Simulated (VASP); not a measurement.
ZrRh:

```
Rh Zr
1.0
     3.28272    0.00000    0.00000
     0.00000    3.28272    0.00000
     0.00000    0.00000    3.28272
Rh Zr
1 1
Direct
  0.00000 0.00000 0.00000
  0.50000 0.50000 0.50000
```

The cell comes from a database or a generator and needn't be the stable form of this composition.

* Program: VASP 6.6.1
* Task: single point
* Functional: PBE
* Potentials or basis: VASP PAW PBE potentials, release 64 (Rh_pv, Zr_sv)
* Cutoff: 520 eV
* k mesh: 8 × 8 × 8
* Occupations: fermi-dirac, width 0.05 eV
* Spin: no spin polarisation

On this cell: pressure 1.7 GPa; largest force zero by symmetry; band gap on the k mesh none (metal or under the smearing width).

The same run follows on a disturbed copy (atoms moved at random, drawn with an rms of 0.05 Å):

```
Rh Zr
1.0
     3.28272    0.00000    0.00000
     0.00000    3.28272    0.00000
     0.00000    0.00000    3.28272
Rh Zr
1 1
Direct
  0.01219 0.00439 0.99879
  0.50587 0.49576 0.50061
```

What does the disturbed cell give?

The energy (extrapolated to zero smearing) moves by +1.5 meV/atom; pressure 1.8 GPa; largest force 0.165 eV/Å; band gap on the k mesh none (metal or under the smearing width).

Forces on the atoms (eV/Å):
```
Rh  -0.096 -0.131  0.028
Zr   0.096  0.131 -0.028
```

Time and hardware: of two timed runs behind this (PBE single point; inputs of 2 atoms), the shorter took 19 s of wall time and the longer 68 s, on one MPI rank of Intel Xeon Platinum 8488C (Sapphire Rapids). Launch command: `mpirun -np 1 vasp_std > vasp.out`. The hosts were shared, so the times are rough.
